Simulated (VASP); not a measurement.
# Mg3Sb2 (P-3m1) in VASP: notebook

One crystal, Mg3Sb2, is run at these levels: PBE+D3(BJ), PBE+D4; tasks: relaxation of cell and atoms.

Everything below comes from runs of VASP 6.6.1. Logs are shortened: lines on timing, memory, paths and dates and some standing lists are left out, and cuts for length are marked.

**1. The crystal as given**

Symmetry: P-3m1, No. 164, trigonal system. The conventional cell has a = 4.582 Å, b = 4.582 Å, c = 7.244 Å, α = 90.00°, β = 90.00°, γ = 120.00°. Around Sb (site symmetry 3m) lie 7 Mg at 2.82 to 3.15 Å. Mg (site symmetry -3m) has 6 Sb at 3.15 Å as nearest neighbours. Mg (site symmetry 3m) has 4 Sb at 2.82 to 2.86 Å as nearest neighbours.

**2. Relaxation of cell and atoms, PBE+D3(BJ)**

File INCAR:

```
ALGO     = Normal         # electronic algorithm
EDIFF    = 1E-7           # SCF threshold, eV
EDIFFG   = -0.02          # ionic threshold
ENCUT    = 600            # plane-wave cutoff, eV
GGA      = PE             # functional
IBRION   = 2              # ionic algorithm
ISIF     = 3              # what is computed and relaxed
ISMEAR   = -1             # smearing method
IVDW     = 12             # dispersion correction
LASPH    = T              # aspherical terms in the spheres
LCHARG   = F              # write CHGCAR
LREAL    = F              # projectors in reciprocal space
LWAVE    = F              # write WAVECAR
NELM     = 80             # most SCF steps
NSW      = 40             # ionic steps
PREC     = Accurate       # precision mode
SIGMA    = 0.05           # smearing width, eV
```

File KPOINTS:

```
k-points
0
Gamma
  7 7 4
```

File POSCAR:

```
Mg3Sb2
1.0
    4.5820000000      0.0000000000      0.0000000000
   -2.2910000000      3.9681284001      0.0000000000
    0.0000000000      0.0000000000      7.2440000000
Sb Mg
2 3
Direct
    0.6666666667      0.3333333333      0.7650000000
    0.3333333333      0.6666666667      0.2350000000
    0.0000000000      0.0000000000      0.0000000000
    0.6666666667      0.3333333333      0.3700000000
    0.3333333333      0.6666666667      0.6300000000
```

Potentials or basis: VASP PAW PBE potentials, release 64 (Sb, Mg).

The run is started by

```console
$ cat potpaw_PBE.64/Sb/POTCAR potpaw_PBE.64/Mg/POTCAR > POTCAR
$ mpirun -np 1 vasp_std > vasp.out
```

OUTCAR:

```text
EDIFF = 1E-7
   EDIFFG = -0.02
   ENCUT = 600
   GGA = PE
   IBRION = 2
   ISIF = 3
   ISMEAR = -1
   IVDW = 12
   LASPH = T
   LREAL = F
   NELM = 80
   NSW = 40
   PREC = Accurate
 IVDW          = 12

 ion  position               nearest neighbor table
   1  0.667  0.333  0.765-   5 2.82   5 2.82   5 2.82   4 2.86   3 3.15   3 3.15   3 3.15
   2  0.333  0.667  0.235-   4 2.82   4 2.82   4 2.82   5 2.86   3 3.15   3 3.15   3 3.15
   3  0.000  0.000  0.000-   1 3.15   2 3.15   2 3.15   1 3.15   1 3.15   2 3.15
   4  0.667  0.333  0.370-   2 2.82   2 2.82   2 2.82   1 2.86   5 3.25   5 3.25   5 3.25
   5  0.333  0.667  0.630-   1 2.82   1 2.82   1 2.82   2 2.86   4 3.25   4 3.25   4 3.25

  LATTYP: Found a hexagonal cell.
 ALAT       =     4.5820000000
 C/A-ratio  =     1.5809690092

  Lattice vectors:

 A1 = (   4.5820000000,   0.0000000000,   0.0000000000)
 A2 = (  -2.2910000000,   3.9681284001,   0.0000000000)
 A3 = (   0.0000000000,   0.0000000000,   7.2440000000)

Analysis of symmetry for initial positions (statically):
=====================================================================
 Subroutine PRICEL returns:
 Original cell was already a primitive cell.

 Routine SETGRP: Setting up the symmetry group for a
 hexagonal supercell.

 Subroutine GETGRP returns: Found 12 space group operations
 (whereof 12 operations were pure point group operations)
 out of a pool of 24 trial point group operations.

The static configuration has the point symmetry D_3d.

Analysis of symmetry for dynamics (positions and initial velocities):
=====================================================================
 Subroutine PRICEL returns:
 Original cell was already a primitive cell.

 Routine SETGRP: Setting up the symmetry group for a
 hexagonal supercell.

 Subroutine GETGRP returns: Found 12 space group operations
 (whereof 12 operations were pure point group operations)
 out of a pool of 24 trial point group operations.

The dynamic configuration has the point symmetry D_3d.

 Subroutine INISYM returns: Found 12 space group operations
 (whereof 12 operations are pure point group operations),
 and found     1 'primitive' translations

----------------------------------------------------------------------------------------

                                     Primitive cell

  volume of cell :     131.7101

  direct lattice vectors                    reciprocal lattice vectors
     4.582000000  0.000000000  0.000000000     0.218245308  0.126003987  0.000000000
    -2.291000000  3.968128400  0.000000000     0.000000000  0.252007974  0.000000000
     0.000000000  0.000000000  7.244000000     0.000000000  0.000000000  0.138045279

  length of vectors
     4.582000000  4.582000000  7.244000000     0.252007974  0.252007974  0.138045279

[... 87 lines left out ...]
   LREAL  =      F    real-space projection
   EDIFFG = -.2E-01   stopping-criterion for IOM
   NSW    =     40    number of steps for IOM
   IBRION =      2    ionic relax: 0-MD 1-quasi-New 2-CG
   NFREE  =      1    steps in history (QN), initial steepest desc. (CG)
   ISIF   =      3    stress and relaxation
   ISYM   =      2    0-nonsym 1-usesym 2-fastsym
   POTIM  = 0.5000    time-step for ionic-motion
   TEBEG  =    0.0;   TEEND  =   0.0 temperature during run
   PSTRESS=    0.0 pullay stress
   NELECT =      16.0000    total number of electrons
   NUPDOWN=      -1.0000    fix difference up-down
   EMIN   =  10.00;   EMAX   =-10.00  energy-range for DOS
   EFERMI =   0.00;   METHOD = LEGACY
   ISMEAR =    -1;   SIGMA  =   0.05  broadening in eV -4-tet -1-fermi 0-gaus
   EFERMI_NEDOS =   21; number of points for ismear=-14 and -15
   IALGO  =     38    algorithm
   IMIX   =      4    mixing-type and parameters
     AMIX     =   0.40;   BMIX     =  1.00
     AMIX_MAG =   1.60;   BMIX_MAG =  1.00
  volume/ion in A,a.u.               =      26.34       177.76
  Fermi-wavevector in a.u.,A,eV,Ry     =   0.810790  1.532171  8.944205  0.657381
  Thomas-Fermi vector in A             =   1.920030
   LORBIT       =      0    0 simple, 1 ext, 2 COOP (PROOUT), +10 PAW based schemes
   GGA     = PE    functional components
   LHFCALC =     F    Hartree Fock is set to
   AEXX    =    0.0000 exact exchange contribution
   IVDW    =    12    specifies the selected vdW correction
   LEPSILON=     F    determine dielectric tensor
   LRPA    =     F    only Hartree local field effects (RPA)
 conjugate gradient relaxation of ions
 non-spin polarized calculation
  energy-cutoff  :      600.00
  volume of cell :      131.71
 maximum number of plane-waves:      4408
 NGX is ok and might be reduce to    40
   NGX = 19   NGY = 19   NGZ = 29

--------------------------------------- Ionic step        1  -------------------------------------------

 number of electron      16.0000000 magnetization

 Free energy of the ion-electron system (eV)
  ---------------------------------------------------
  ext. energy  EPLUGINS =         0.00000000
  ---------------------------------------------------
  free energy    TOTEN  =       -14.60429492 eV

  energy without entropy =      -14.60381362  energy(sigma->0) =      -14.60405427

------------------------ aborting loop because EDIFF is reached ----------------------------------------

 Edisp (eV)   -1.73223

 E8    (eV) :    -0.7822
[... 249 lines left out ...]
--------------------------------------- Ionic step        7  -------------------------------------------

 number of electron      16.0000000 magnetization

 Free energy of the ion-electron system (eV)
  ---------------------------------------------------
  ext. energy  EPLUGINS =         0.00000000
  ---------------------------------------------------
  free energy    TOTEN  =       -14.59607233 eV

  energy without entropy =      -14.59498026  energy(sigma->0) =      -14.59552630

 E-fermi :   4.8699     XC(G=0):  -8.9262

 val. band max:        4.8230989890   @ k =   0.0000   0.0000   0.0000
 cond. band min:       5.0208347822   @ k =   0.0000   0.4286   0.2500
 fundamental gap:      0.1977357932
 Fermi energy:         4.8699260765

 k-point     1 :       0.0000    0.0000    0.0000
  band No.  band energies     occupation
      1      -5.7222      2.00000
      2      -4.3637      2.00000
      3      -0.3144      2.00000
      4       3.6307      2.00000
      5       3.6307      2.00000
      6       4.3729      1.99990
      7       4.3729      1.99990
      8       4.8231      1.43680
      9       6.0417      0.00000
     10       6.0672      0.00000
     11       7.8335      0.00000
     12       7.8335      0.00000
[... 331 lines left out ...]
 k-point    24 :       0.4286   -0.0000    0.5000
  band No.  band energies     occupation
      1      -4.4183      2.00000
      2      -4.3096      2.00000
      3      -0.1850      2.00000
      4       0.1664      2.00000
      5       2.8486      2.00000
      6       2.9979      2.00000
      7       3.1447      2.00000
      8       3.1679      2.00000
      9       5.2961      0.00040
     10       6.1573      0.00000
     11       6.6572      0.00000
     12       7.0758      0.00000

 [... further k-points ...]

------------------------ aborting loop because EDIFF is reached ----------------------------------------

 Edisp (eV)   -1.80815

 E8    (eV) :    -0.8165
[... 28 lines left out ...]
  FREE ENERGIE OF THE ION-ELECTRON SYSTEM (eV)
  ---------------------------------------------------
  free  energy   TOTEN  =       -16.4042186082 eV

  energy  without entropy=      -16.4031265380  energy(sigma->0) =      -16.40367257

 reached required accuracy - stopping structural energy minimisation
```

OSZICAR:

```text
N       E                     dE             d eps       ncg     rms          rms(c)
DAV:   1     0.563820712299E+02    0.56382E+02   -0.57610E+03   672   0.114E+03
DAV:   2    -0.103762175691E+02   -0.66758E+02   -0.61622E+02   808   0.149E+02
DAV:   3    -0.151218117922E+02   -0.47456E+01   -0.45271E+01   892   0.401E+01
[... 60 lines left out ...]
DAV:   1    -0.145961599627E+02    0.12358E-02   -0.43157E-03   740   0.365E-01    0.340E-02
DAV:   2    -0.145960998763E+02    0.60086E-04   -0.14848E-04   792   0.821E-02    0.202E-02
DAV:   3    -0.145960721713E+02    0.27705E-04   -0.76639E-05   820   0.448E-02    0.393E-03
DAV:   4    -0.145960722521E+02   -0.80768E-07   -0.44164E-06   728   0.138E-02    0.347E-03
DAV:   5    -0.145960723345E+02   -0.82352E-07   -0.55768E-07   816   0.422E-03
   7 F= -.16404219E+02 E0= -.16403673E+02  d E =-.161228E-02
```

Run time: 2.8 min. Hardware: 1 thread of AMD EPYC 9R45 (Zen 5), shared host; peak memory 0.32 GiB.

What came out:

```
Free energy                            : -16.4042 eV
Relaxed volume                         : 25.28 Å³/atom
Relaxed cell                           : a = 4.523 Å, b = 4.523 Å, c = 7.135 Å, α = 90.00°, β = 90.00°, γ = 120.00°
Space group after relaxing (to 0.05 Å) : P-3m1 (No. 164)
Energy gained by relaxing              : 13.5 meV/atom
Ionic steps                            : 7
Pressure after relaxing                : 0.0 GPa
Largest force after relaxing           : 0.012 eV/Å
Band gap on the k mesh                 : 0.20 eV, indirect (least direct gap 1.22 eV)
Dispersion energy per atom             : -0.362 eV
```

Forces in eV/Å, atoms in the order of the input:
```
Sb   0.000  0.000 -0.002
Sb   0.000  0.000  0.002
Mg   0.000  0.000  0.000
Mg   0.000  0.000  0.012
Mg   0.000  0.000 -0.012
```

Step by step:
| step | energy change (eV) | largest force (eV/Å) | pressure (GPa) | volume (Å³) |
| --- | --- | --- | --- | --- |
| 1 | 0.0000 | 0.4947 | -1.28 | 131.71 |
| 2 | -0.0412 | 0.4030 | -0.06 | 127.75 |
| 3 | -0.0467 | 0.3550 | 0.63 | 125.79 |
| 4 | -0.0626 | 0.1484 | 0.20 | 126.38 |
| 5 | -0.0661 | 0.0501 | -0.11 | 126.83 |
| 6 | -0.0676 | 0.0212 | -0.01 | 126.51 |
| 7 | -0.0677 | 0.0119 | 0.02 | 126.41 |

Final structure:
```xyz
5
Lattice="4.5231 0.0000 0.0000 -2.2615 3.9171 0.0000 0.0000 0.0000 7.1347" Properties=species:S:1:pos:R:3 pbc="T T T"
Sb    2.2615    1.3057    5.5455
Sb    0.0000    2.6114    1.5892
Mg   -2.2615    3.9171    0.0000
Mg    2.2615    1.3057    2.6266
Mg    0.0000    2.6114    4.5081
```

Levels at points of the mesh, in eV from the valence-band top:
```tsv
k point	band 5	band 6	band 7	band 8	band 9	band 10	band 11	band 12
(0.00, 0.00, 0.00)	-1.19	-0.45	-0.45	0.00	1.22	1.24	3.01	3.01
(0.00, 0.00, 0.50)	-0.83	-0.83	-0.83	-0.83	1.75	1.93	2.64	2.64
```

Caveat: spin-orbit coupling is left out, which moves the levels of the heavy elements; an odd mesh through Γ misses points on the zone boundary, where band edges often lie.

**3. Relaxation of cell and atoms, PBE+D4**

File INCAR:

```
SYSTEM = Mg3Sb2
ALGO = Normal
EDIFF = 1E-6
EDIFFG = -0.005
ENCUT = 600
GGA = PE
IBRION = 2
ISIF = 3
ISMEAR = -1
IVDW = 13
LASPH = .TRUE.
LCHARG = .FALSE.
LREAL = .FALSE.
LWAVE = .FALSE.
NELM = 100
NSW = 60
PREC = Accurate
SIGMA = 0.05
```

File KPOINTS:

```
k-points
0
G
  7 7 4
  0 0 0
```

POSCAR is that of step 2.

Potentials or basis: VASP PAW PBE potentials, release 64 (Sb, Mg).

The run is started by

```console
$ cat potpaw_PBE.64/Sb/POTCAR potpaw_PBE.64/Mg/POTCAR > POTCAR
$ mpirun -np 1 vasp_std > vasp.out
```

It took 3 min on 1 thread of AMD EPYC 9R45 (Zen 5), shared host; peak memory 0.31 GiB.

It converged, with:

- Free energy: -16.0713 eV
- Relaxed volume: 25.57 Å³/atom
- Relaxed cell: a = 4.540 Å, b = 4.540 Å, c = 7.162 Å, α = 90.00°, β = 90.00°, γ = 120.00°
- Space group after relaxing (to 0.05 Å): P-3m1 (No. 164)
- Energy gained by relaxing: 10.7 meV/atom
- Ionic steps: 10
- Pressure after relaxing: 0.0 GPa
- Largest force after relaxing: 0.005 eV/Å
- Band gap on the k mesh: 0.20 eV, indirect (least direct gap 1.19 eV)
- Dispersion energy per atom: -0.291 eV

Forces on the atoms (eV/Å):
```
Sb   0.000  0.000 -0.003
Sb   0.000  0.000  0.003
Mg   0.000  0.000  0.000
Mg   0.000  0.000  0.005
Mg   0.000  0.000 -0.005
```

The path:
| step | energy change (eV) | largest force (eV/Å) | pressure (GPa) | volume (Å³) |
| --- | --- | --- | --- | --- |
| 1 | 0.0000 | 0.4902 | -0.83 | 131.71 |
| 2 | -0.0307 | 0.3662 | -0.10 | 129.14 |
| 3 | -0.0392 | 0.2584 | 0.62 | 126.91 |
| 4 | -0.0510 | 0.0721 | 0.06 | 127.91 |
| 5 | -0.0521 | 0.0402 | -0.16 | 128.33 |
| 6 | -0.0534 | 0.0166 | -0.01 | 127.86 |
| 7 | -0.0535 | 0.0104 | 0.03 | 127.74 |
| 8 | -0.0535 | 0.0098 | 0.02 | 127.73 |
| 9 | -0.0535 | 0.0057 | 0.00 | 127.82 |
| 10 | -0.0535 | 0.0050 | -0.01 | 127.83 |

Final structure:
```
Sb Mg
1.0
     4.53976    0.00000    0.00000
    -2.26988    3.93155    0.00000
     0.00000    0.00000    7.16211
Sb Mg
2 3
Direct
  0.66667 0.33333 0.77666
  0.33333 0.66667 0.22334
  0.00000 0.00000 0.00000
  0.66667 0.33333 0.36803
  0.33333 0.66667 0.63197
```

Levels at points of the mesh, in eV from the valence-band top:
```csv
k point,band 6,band 7,band 8,band 9,band 10,band 11
"(0.00, 0.00, 0.00)",-0.44,-0.44,0.00,1.19,1.20,3.01
"(0.00, 0.00, 0.50)",-0.83,-0.81,-0.81,1.74,1.89,2.65
```

Caveat: spin-orbit coupling is left out, which moves the levels of the heavy elements; an odd mesh through Γ misses points on the zone boundary, where band edges often lie.
